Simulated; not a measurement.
# ZrPbO3 (Pm-3m): notebook

One crystal, ZrPbO3, is run at these levels: PBEsol, r2SCAN; tasks: band structure.

Everything below comes from runs of the program. Logs are shortened: lines on timing, memory, paths and dates and some standing lists are left out, and cuts for length are marked.

### 1 Starting point

The structure is cubic, space group Pm-3m (No. 221). The conventional cell has a = 4.209 Å, b = 4.209 Å, c = 4.209 Å, α = 90.00°, β = 90.00°, γ = 90.00°. Pb (site symmetry m-3m) is surrounded by 12 O at 2.98 Å. Zr (site symmetry m-3m) has 6 O at 2.10 Å as nearest neighbours. O (site symmetry 4/mmm) has 2 Zr at 2.10 Å as nearest neighbours.

The cell is a database's computed one.

### 2 Band structure, PBEsol

File input.yaml:

```yaml
crystal:
  lattice:
    - [4.208933, 0.0, 0.0]
    - [0.0, 4.208933, 0.0]
    - [0.0, 0.0, 4.208933]
  atoms:
    - { symbol: Pb, position: [0.5, 0.5, 0.5] }
    - { symbol: Zr, position: [0.0, 0.0, 0.0] }
    - { symbol: O, position: [0.0, 0.5, 0.0] }
    - { symbol: O, position: [0.0, 0.0, 0.5] }
    - { symbol: O, position: [0.5, 0.0, 0.0] }
hamiltonian:
  xc: pbesol
  pseudopotentials: { kind: paw }
kpoints:
  mp_grid: { grid: [6, 6, 6] }
  band_path:
    path:
      - [[0.0, 0.0, 0.0], [0.0, 0.5, 0.0], [0.5, 0.5, 0.0], [0.0, 0.0, 0.0], [0.5, 0.5, 0.5], [0.0, 0.5, 0.0]]
      - [[0.5, 0.5, 0.0], [0.5, 0.5, 0.5]]
    npoints: 14
scf:
  occupations: { method: fermi_dirac, width: 0.05 }
  n_extra_bands: 12
output:
  forces: true
  stress: true
  eigenvalues: true
  fatbands: true
  write_density: true
  write_potential: true
  elf: true
  volumetric_format: npy
```

Potentials or basis: built-in PAW.

Started as:

```bash
$ dft run input.yaml --threads 2 --pin off --max-ram 5632MiB --backend cpu --events-out ev --progress --plain --runs-dir out
```

Log:

```text
Warning: RAYON_NUM_THREADS=2 ignored (pool sized by the plan → 2); use --threads N
scf.n_extra_bands = 12 over 22 filled bands (N_el = 44.0): the run solves 34 bands
Engine: dft, x86_64-unknown-linux-gnu
Pseudopotentials: kind: paw
Pseudopotential: Pb, paw, valence charge 14, recommended cutoff 420 eV (normal), Pb.paw
Pseudopotential: Zr, paw, valence charge 12, recommended cutoff 420 eV (normal), Zr.paw
Pseudopotential: O, paw, valence charge 6, recommended cutoff 420 eV (normal), O.paw
Functional definition: PBEsol
  exchange = pbesol_x
  correlation = pbesol_c
Crystal: 5 atoms, lattice volume = 74.562 Å³
Basis set: ecut = 420 eV, 1419 PW (Γ), exchange–correlation on 60×60×60 points (8 copies of the dense FFT grid, shifted against one another)
Bands: 34, of which v1, the nominal top of the filled ones, is band 22 counted from 1 (21 counted from 0)
Symmetry: 48 space group operations
Space group: Pm-3m (ITA 221), of the structure as read, at distance tolerance 4.2e-5 Å
k-points: 20 of 216
Non-local potential: Pb, projectors of the file, l = 0: 2, l = 1: 2, l = 2: 2, l = 3: 2
Non-local potential: Zr, projectors of the file, l = 0: 3, l = 1: 2, l = 2: 2, l = 3: 2
Non-local potential: O, projectors of the file, l = 0: 2, l = 1: 2, l = 2: 1
PAW form: soft (Blöchl's): semilocal exchange-correlation on the pseudo side does not see the compensation charge
PAW frozen core: Pb, regenerated for the run's functional, and the local potential with it (the file was generated under x = pbe(κ = 0.804, μ = 0.2195149727645171), c = pbe(β = 0.06672455060314922))
PAW frozen core: Zr, regenerated for the run's functional, and the local potential with it (the file was generated under x = pbe(κ = 0.804, μ = 0.2195149727645171), c = pbe(β = 0.06672455060314922))
PAW frozen core: O, regenerated for the run's functional, and the local potential with it (the file was generated under x = pbe(κ = 0.804, μ = 0.2195149727645171), c = pbe(β = 0.06672455060314922))
PAW one-centre angular grid: Pb, 590 points (default); XC on 64 Gauss nodes
PAW one-centre angular grid: Zr, 590 points (default); XC on 64 Gauss nodes
PAW one-centre angular grid: O, 110 points (default); XC on 64 Gauss nodes
Initial density: superposition of atomic densities (neutral atoms: chi_scale 0, normalization atom), corrected by the library's trained network
Initial wavefunctions: pseudopotential atomic-orbital guess
Functional: x = pbesol(κ = 0.804, μ = 0.12345679012345678), c = pbesol(β = 0.046)
SCF iter   1: F=—  HF=-17570.768696 eV  |F-HF|=—  |Δ(HF+E_count)|=         —  Δρ=1.67e-2  dr2=1.87e-1  ethr=1.77e-3  ⟨swp⟩=6.2  Hψ=3301  notcnv=0  defer=6
preconditioner: auto → Resta (q_TF=auto, 2.499 Å⁻¹)  ε∞=3.2  [insulator: Δε(μ)=1.988 eV  Ē_g=18.842 eV  σ=0.050 eV  W_gap=1.00  n_scr=18 (ndim 8)  ℏωp=27.9 eV  f_vac=0.000  D(μ)=0.00/eV (n_scr^D=0)  ε∞_Penn≈3.2]
SCF iter   2: F=—  HF=-17570.734233 eV  |F-HF|=—  |Δ(HF+E_count)|=   3.45e-2  Δρ=6.45e-3  dr2=3.41e-2  ethr=4.25e-4  ⟨swp⟩=2.0  Hψ=945  notcnv=0  defer=92
SCF iter   3: F=—  HF=-17570.726972 eV  |F-HF|=—  |Δ(HF+E_count)|=   7.26e-3  Δρ=1.02e-3  dr2=8.71e-4  ethr=7.74e-5  ⟨swp⟩=2.0  Hψ=858  notcnv=0  defer=100
SCF iter   4: F=—  HF=-17570.726735 eV  |F-HF|=—  |Δ(HF+E_count)|=   2.37e-4  Δρ=8.87e-5  dr2=3.00e-6  ethr=1.98e-6  ⟨swp⟩=2.6  Hψ=971  notcnv=0  defer=100
SCF iter   5: F=—  HF=-17570.726758 eV  |F-HF|=—  |Δ(HF+E_count)|=   2.28e-5  Δρ=1.70e-5  dr2=1.41e-7  ethr=6.82e-9  ⟨swp⟩=2.0  Hψ=1005  notcnv=0  defer=100
SCF iter   6: F=-17570.726758 eV  HF=-17570.726758 eV  |F-HF|=7.89e-10  |Δ(HF+E_count)|=   3.38e-8  Δρ=3.38e-6  dr2=6.86e-9  ethr=2.27e-10  ⟨swp⟩=13.1  Hψ=4486  notcnv=0
SCF 1 converged in 6 iterations: F = -17570.726758 eV  dr2 = 6.86e-9
NSCF: frozen V_eff on 86 k-points
SCF converged after 6 iterations
Free energy (F): -17570.726758 eV
Harris-Foulkes:  -17570.726758 eV  (|F-HF|=7.89e-10)
Internal energy: -17570.726758 eV  (E = F + TS)
E sigma→0 (E₀):  -17570.726758 eV
Fermi energy:    10.091673 eV
--- Per-component energies (eV) ---
  E_band       = -151.685366
  E_kinetic    = 1139.726460
  E_local      = -2564.206893  (includes V_loc(G=0)·N_el)
  E_nonlocal   = 573.666047
  E_hartree    = 908.979287
  E_xc         = -598.878590
  E_vxc        = -604.276152  (∫ρ·V_xc dr)
  E_paw        = -13606.718037  (= ΣΔE_a)
  E_vpaw       = -514.557906  (= ΣTr[D̂ρ^β])
  E_aug_tail   = 0.007362  (compensation charges beyond the density's cutoff)
  E_ewald      = -3423.636094
  E_core_change = 0.333701  (= ΣΔE_core)
  E_smearing   = -0.000000  (= −TS)
  E_closure    = -0.000000  (closes the sum)
  Σ components = -17570.726758   (vs F -17570.726758, Δ=0.00e0)
--- Forces (eV/Å), atoms counted from 1 ---
  atom   1  Pb     0.00000000    -0.00000000     0.00000000
  atom   2  Zr    -0.00000000     0.00000000     0.00000000
  atom   3  O      0.00000000     0.00000000     0.00000000
  atom   4  O      0.00000000    -0.00000000     0.00000000
  atom   5  O      0.00000000    -0.00000000     0.00000000
  max |Σ_I F_I| component: 2.92e-28 eV/Å
--- Stress (GPa, compression-positive) ---
       -7.408536      -0.000000       0.000000
        0.000000      -7.408536       0.000000
        0.000000       0.000000      -7.408536
  P = ⅓ Tr σ = -7.4085 GPa (-74.085 kbar)
--- Band table (eV; the first three rows and the last of 20) ---
  k-point 0: bands = ["-38.0818", "-16.2564", "-16.2564", "-16.2564", "-7.6332", "-7.2847", "-7.2847", "-6.8234", "-6.8234", "-6.8234", "-6.6195", "-6.6195", "2.6138", "6.4747", "6.4747", "6.4747", "7.9928", "7.9928", "7.9928", "8.4891", "8.4891", "8.4891", "12.4983", "12.4983", "12.4983", "15.0723", "15.0723", "15.0723", "16.1013", "16.1013", "18.1879", "18.1879", "19.5059", "24.7819"]
  k-point 1: bands = ["-38.0811", "-16.3175", "-16.2550", "-16.2550", "-7.5341", "-7.2443", "-7.1690", "-6.8275", "-6.8275", "-6.8230", "-6.6614", "-6.5670", "2.4161", "6.5059", "6.5059", "6.5586", "7.8117", "7.8117", "7.9299", "7.9523", "8.4493", "8.4493", "12.5099", "12.9832", "12.9832", "13.8292", "14.9495", "14.9495", "16.1375", "16.9651", "18.4930", "18.8973", "20.6345", "23.9303"]
  k-point 2: bands = ["-38.0796", "-16.4346", "-16.2521", "-16.2521", "-7.4114", "-7.1377", "-6.9635", "-6.8356", "-6.8356", "-6.8222", "-6.7714", "-6.3325", "2.0786", "5.7496", "6.5403", "6.5403", "7.5075", "7.5075", "7.8102", "8.2346", "8.4496", "8.4496", "12.0825", "12.5335", "13.6934", "13.6934", "14.9575", "14.9575", "16.1918", "18.1787", "19.2250", "19.9525", "22.8884", "22.8884"]
  k-point 19: bands = ["-38.0733", "-16.4758", "-16.4758", "-16.4758", "-7.0169", "-7.0169", "-7.0169", "-6.7981", "-6.7981", "-5.9426", "-5.9426", "-5.9426", "2.8882", "4.5819", "4.5819", "4.5819", "5.1846", "5.1846", "5.4248", "8.9318", "8.9318", "8.9318", "14.3356", "14.3356", "14.3356", "15.8140", "15.8140", "15.8140", "19.0800", "19.0800", "19.0800", "20.8135", "20.8135", "22.9207"]
```

bands.tsv:

```text
# k_distance	band_0	band_1	band_2	band_3	band_4	band_5	band_6	band_7	band_8	band_9	band_10	band_11	band_12	band_13	band_14	band_15	band_16	band_17	band_18	band_19	band_20	band_21	band_22	band_23	band_24	band_25	band_26	band_27	band_28	band_29	band_30	band_31	band_32	band_33
[... 101 lines left out ...]
5.643222	-48.164938	-26.567464	-26.567464	-26.567464	-17.108533	-17.108533	-17.108533	-16.889820	-16.889820	-16.034282	-16.034282	-16.034282	-7.203495	-5.509784	-5.509784	-5.509784	-4.907088	-4.907088	-4.666854	-1.159896	-1.159896	-1.159896	4.243886	4.243886	4.243886	5.722327	5.722327	5.722327	8.988352	8.988352	8.988352	10.721823	10.721823	12.828983
```

rho_z.tsv:

```text
# z_ang	rho[e/angstrom^3]
# format = dft-planar-average/11
# lattice	4.208933000	0.000000000	0.000000000
# lattice	0.000000000	4.208933000	0.000000000
# lattice	0.000000000	0.000000000	4.208933000
# sites	5
# site	82	2.104466500	2.104466500	2.104466500
# site	40	0.000000000	0.000000000	0.000000000
# site	8	0.000000000	2.104466500	0.000000000
# site	8	0.000000000	0.000000000	2.104466500
# site	8	2.104466500	0.000000000	0.000000000
0.000000	1.250562e0
0.140298	1.185971e0
0.280596	1.005075e0
0.420893	7.562717e-1
0.561191	5.151542e-1
0.701489	3.358088e-1
[... 22 lines left out ...]
3.928337	1.005075e0
4.068635	1.185971e0
```

Run time: 28 s. Hardware: 2 threads of Intel Xeon at 2.50GHz (Skylake/Cascade Lake), shared host; peak memory 0.43 GiB.

What came out:

```yaml
Free_energy: -17570.7268 eV
Pressure: -7.4 GPa
Band_gap_on_the_k_mesh: 2.19 eV, indirect (least direct gap 2.34 eV)
Band_gap_along_the_path: 2.19 eV, indirect (least direct gap 2.34 eV)
```

Levels at the corners of the path, in eV from the valence-band top:
```
point  band 20  band 21  band 22  band 23  band 24  band 25
    Γ    -0.46    -0.46    -0.46     3.55     3.55     3.55
    X    -0.49    -0.49    -0.14     2.19     3.59     4.85
    M    -1.67    -0.88     0.00     4.13     4.21     4.21
    Γ    -0.46    -0.46    -0.46     3.55     3.55     3.55
    R    -0.02    -0.02    -0.02     5.38     5.38     5.38
    X    -0.49    -0.49    -0.14     2.19     3.59     4.85
    M    -1.67    -0.88     0.00     4.13     4.21     4.21
    R    -0.02    -0.02    -0.02     5.38     5.38     5.38
```

Caveat: the pressure holds a Pulay correction of +0.5 GPa for the finite cutoff; spin-orbit coupling is left out, which as a rule narrows the gap of such compounds by several tenths of an eV; the PAW data sets come from PBE, with cores solved anew for the run's functional, which leaves a small shift of forces and pressure. PBEsol gaps usually lie below the measured ones, often by a third to a half.

### 3 Band structure, r2SCAN

Changes to input.yaml since step 2:

```diff
@@ -12,3 +12,3 @@
 hamiltonian:
-  xc: pbesol
+  xc: r2scan
   pseudopotentials: { kind: paw }
@@ -28,3 +28,3 @@
   eigenvalues: true
-  fatbands: true
+  fatbands: false
   write_density: true
```

Potentials or basis: built-in PAW.

Started as:

```bash
$ dft run input.yaml --threads 2 --pin off --max-ram 5632MiB --backend cpu --events-out ev --progress --plain --runs-dir out
```

Log:

```text
Warning: RAYON_NUM_THREADS=2 ignored (pool sized by the plan → 2); use --threads N
scf.n_extra_bands = 12 over 22 filled bands (N_el = 44.0): the run solves 34 bands
[... 2 set-up lines as earlier in the session ...]
Pseudopotential: Pb, paw, valence charge 14, recommended cutoff 500 eV (meta_gga), Pb.paw
Pseudopotential: Zr, paw, valence charge 12, recommended cutoff 500 eV (meta_gga), Zr.paw
Pseudopotential: O, paw, valence charge 6, recommended cutoff 500 eV (meta_gga), O.paw
Functional definition: r2SCAN
  parameter k0 = 0.174
  parameter k1 = 0.065
  parameter a1 = 4.9479
  exchange = r2scan_x(k0 = k0, k1 = k1, a1 = a1)
  correlation = r2scan_c
Crystal: 5 atoms, lattice volume = 74.562 Å³
Basis set: ecut = 500 eV, 1863 PW (Γ), exchange–correlation on 128×128×128 points (64 copies of the dense FFT grid, shifted against one another)
Bands: 34, of which v1, the nominal top of the filled ones, is band 22 counted from 1 (21 counted from 0)
[... 2 set-up lines as earlier in the session ...]
k-points: 20 of 216
[... 4 set-up lines as earlier in the session ...]
PAW frozen core: Pb, regenerated for the run's functional (the file was generated under x = pbe(κ = 0.804, μ = 0.2195149727645171), c = pbe(β = 0.06672455060314922))
PAW frozen core: Zr, regenerated for the run's functional (the file was generated under x = pbe(κ = 0.804, μ = 0.2195149727645171), c = pbe(β = 0.06672455060314922))
PAW frozen core: O, regenerated for the run's functional (the file was generated under x = pbe(κ = 0.804, μ = 0.2195149727645171), c = pbe(β = 0.06672455060314922))
PAW one-centre angular grid: Pb, 590 points (default); XC on 160 Gauss nodes
PAW one-centre angular grid: Zr, 590 points (default); XC on 160 Gauss nodes
PAW one-centre angular grid: O, 302 points (default); XC on 160 Gauss nodes
[... 2 set-up lines as earlier in the session ...]
Functional: x = r2scan, c = r2scan; τ floored in thin density (d = 2e-4 eV/Å³)
SCF iter   1: F=—  HF=-17827.016017 eV  |F-HF|=—  |Δ(HF+E_count)|=         —  Δρ=1.21e-2  dr2=1.32e-1  dr2_τ=2.07e-1  ethr=1.77e-3  ⟨swp⟩=6.2  Hψ=3107  notcnv=0  defer=9
preconditioner: auto → Resta (q_TF=auto, 2.499 Å⁻¹)  ε∞=2.9  [insulator: Δε(μ)=2.932 eV  Ē_g=20.152 eV  σ=0.050 eV  W_gap=1.00  n_scr=18 (ndim 8)  ℏωp=27.9 eV  f_vac=0.000  D(μ)=0.00/eV (n_scr^D=0)  ε∞_Penn≈2.9]
SCF iter   2: F=—  HF=-17827.057551 eV  |F-HF|=—  |Δ(HF+E_count)|=   4.15e-2  Δρ=6.11e-3  dr2=1.01e-2  dr2_τ=5.79e-3  ethr=3.00e-4  ⟨swp⟩=2.3  Hψ=1300  notcnv=0  defer=107
SCF iter   3: F=—  HF=-17827.056823 eV  |F-HF|=—  |Δ(HF+E_count)|=   7.27e-4  Δρ=2.47e-3  dr2=3.10e-3  dr2_τ=2.52e-4  ethr=2.31e-5  ⟨swp⟩=2.3  Hψ=946  notcnv=0  defer=107
SCF iter   4: F=—  HF=-17827.056430 eV  |F-HF|=—  |Δ(HF+E_count)|=   3.93e-4  Δρ=4.87e-4  dr2=9.99e-5  dr2_τ=1.51e-5  ethr=7.04e-6  ⟨swp⟩=2.8  Hψ=1019  notcnv=0  defer=107
SCF iter   5: F=—  HF=-17827.056458 eV  |F-HF|=—  |Δ(HF+E_count)|=   2.78e-5  Δρ=1.00e-4  dr2=6.73e-6  dr2_τ=6.75e-7  ethr=2.27e-7  ⟨swp⟩=2.0  Hψ=833  notcnv=0  defer=107
SCF iter   6: F=—  HF=-17827.056460 eV  |F-HF|=—  |Δ(HF+E_count)|=   1.95e-6  Δρ=2.01e-5  dr2=2.66e-7  dr2_τ=5.46e-8  ethr=1.53e-8  ⟨swp⟩=2.0  Hψ=902  notcnv=0  defer=107
SCF iter   7: F=-17827.056460 eV  HF=-17827.056460 eV  |F-HF|=3.88e-8  |Δ(HF+E_count)|=   4.82e-8  Δρ=8.60e-6  dr2=6.05e-8  dr2_τ=2.42e-9  ethr=2.27e-10  ⟨swp⟩=13.7  Hψ=4641  notcnv=0
SCF 1 converged in 7 iterations: F = -17827.056460 eV  dr2 = 6.05e-8
NSCF: frozen V_eff on 86 k-points
SCF converged after 7 iterations
Free energy (F): -17827.056460 eV
Harris-Foulkes:  -17827.056460 eV  (|F-HF|=3.88e-8)
Internal energy: -17827.056460 eV  (E = F + TS)
E sigma→0 (E₀):  -17827.056460 eV
Fermi energy:    10.215920 eV
--- Per-component energies (eV) ---
  E_band       = -179.500473
  E_kinetic    = 1144.799563
  E_local      = -2568.663649  (includes V_loc(G=0)·N_el)
  E_nonlocal   = 567.247669
  E_hartree    = 916.930341
  E_xc         = -586.657368
  E_vxc        = -676.119750  (∫ρ·V_xc dr)
  E_paw        = -13877.784897  (= ΣΔE_a)
  E_vpaw       = -524.101781  (= ΣTr[D̂ρ^β])
  E_aug_tail   = 0.003039  (compensation charges beyond the density's cutoff)
  E_vtau       = 43.470095  (kinetic-family band-sum trace: ∫τ·v_τ [+ j·A + Jᵃ·Aᵃ] dr)
  E_ewald      = -3423.636094
  E_core_change = 0.704938  (= ΣΔE_core)
  E_smearing   = -0.000000  (= −TS)
  E_closure    = 0.000000  (closes the sum)
  Σ components = -17827.056460   (vs F -17827.056460, Δ=0.00e0)
--- Forces (eV/Å), atoms counted from 1 ---
  atom   1  Pb     0.00000000    -0.00000000     0.00000000
  atom   2  Zr    -0.00000000     0.00000000    -0.00000000
  atom   3  O      0.00000000     0.00000000     0.00000000
  atom   4  O      0.00000000     0.00000000     0.00000000
  atom   5  O     -0.00000000    -0.00000000     0.00000000
  max |Σ_I F_I| component: 1.68e-28 eV/Å
--- Stress (GPa, compression-positive) ---
       -5.588555      -0.000000       0.000000
       -0.000000      -5.588555       0.000000
        0.000000       0.000000      -5.588555
  P = ⅓ Tr σ = -5.5886 GPa (-55.886 kbar)
--- Band table (eV; the first three rows and the last of 20) ---
  k-point 0: bands = ["-39.8565", "-17.2641", "-17.2641", "-17.2641", "-8.8200", "-8.4315", "-8.4315", "-7.6211", "-7.6211", "-7.6211", "-7.5236", "-7.5236", "2.4958", "6.3502", "6.3502", "6.3502", "7.8302", "7.8302", "7.8302", "8.3075", "8.3075", "8.3075", "12.9318", "12.9318", "12.9318", "15.4728", "15.4728", "15.4728", "16.4853", "16.4853", "18.8458", "18.8458", "20.3548", "25.6148"]
  k-point 1: bands = ["-39.8557", "-17.3339", "-17.2627", "-17.2627", "-8.7264", "-8.4022", "-8.2751", "-7.6251", "-7.6251", "-7.6208", "-7.5547", "-7.5013", "2.2927", "6.3870", "6.3870", "6.4235", "7.6609", "7.6609", "7.7719", "7.7948", "8.2696", "8.2696", "12.9433", "13.3971", "13.3971", "14.2248", "15.3445", "15.3445", "16.5144", "17.3579", "19.1705", "19.6001", "21.4793", "24.8657"]
  k-point 2: bands = ["-39.8541", "-17.4670", "-17.2598", "-17.2598", "-8.6219", "-8.3361", "-7.9206", "-7.6329", "-7.6329", "-7.6245", "-7.6200", "-7.3909", "1.9485", "5.5635", "6.4404", "6.4404", "7.3552", "7.3552", "7.6599", "8.1309", "8.2703", "8.2703", "12.4529", "12.9664", "14.0843", "14.0843", "15.3425", "15.3425", "16.5594", "18.6357", "19.9487", "20.7140", "23.7930", "23.8737"]
  k-point 19: bands = ["-39.8469", "-17.5159", "-17.5159", "-17.5159", "-7.9179", "-7.9179", "-7.9179", "-7.6003", "-7.6003", "-7.0573", "-7.0573", "-7.0573", "2.7862", "4.4979", "4.4979", "4.4979", "4.9471", "4.9471", "5.2991", "8.7863", "8.7863", "8.7863", "14.7187", "14.7187", "14.7187", "16.2292", "16.2292", "16.2292", "19.8998", "19.8998", "19.8998", "21.3212", "21.3212", "24.0032"]
```

Run time: 33 s. Hardware: 2 threads of Intel Xeon at 2.50GHz (Skylake/Cascade Lake), shared host; peak memory 0.56 GiB.

What came out:

- Free energy: -17827.0565 eV
- Pressure: -5.6 GPa
- Band gap on the k mesh: 2.73 eV, indirect (least direct gap 2.86 eV)
- Band gap along the path: 2.73 eV, indirect (least direct gap 2.86 eV)

Levels at the corners of the path, in eV from the valence-band top:
```tsv
point	band 19	band 20	band 21	band 22	band 23	band 24	band 25	band 26
Γ	-0.98	-0.50	-0.50	-0.50	4.12	4.12	4.12	6.67
X	-1.20	-0.52	-0.52	-0.12	2.73	4.17	5.37	5.37
M	-1.95	-1.64	-0.92	0.00	4.68	4.71	4.71	6.17
Γ	-0.98	-0.50	-0.50	-0.50	4.12	4.12	4.12	6.67
R	-3.51	-0.02	-0.02	-0.02	5.91	5.91	5.91	7.42
X	-1.20	-0.52	-0.52	-0.12	2.73	4.17	5.37	5.37
M	-1.95	-1.64	-0.92	0.00	4.68	4.71	4.71	6.17
R	-3.51	-0.02	-0.02	-0.02	5.91	5.91	5.91	7.42
```

Caveat: spin-orbit coupling is left out, which as a rule narrows the gap of such compounds by several tenths of an eV; the PAW data sets come from PBE, with cores solved anew for the run's functional, which leaves a small shift of forces and pressure. r2SCAN opens gaps a little over a GGA but as a rule still falls short of measured ones.
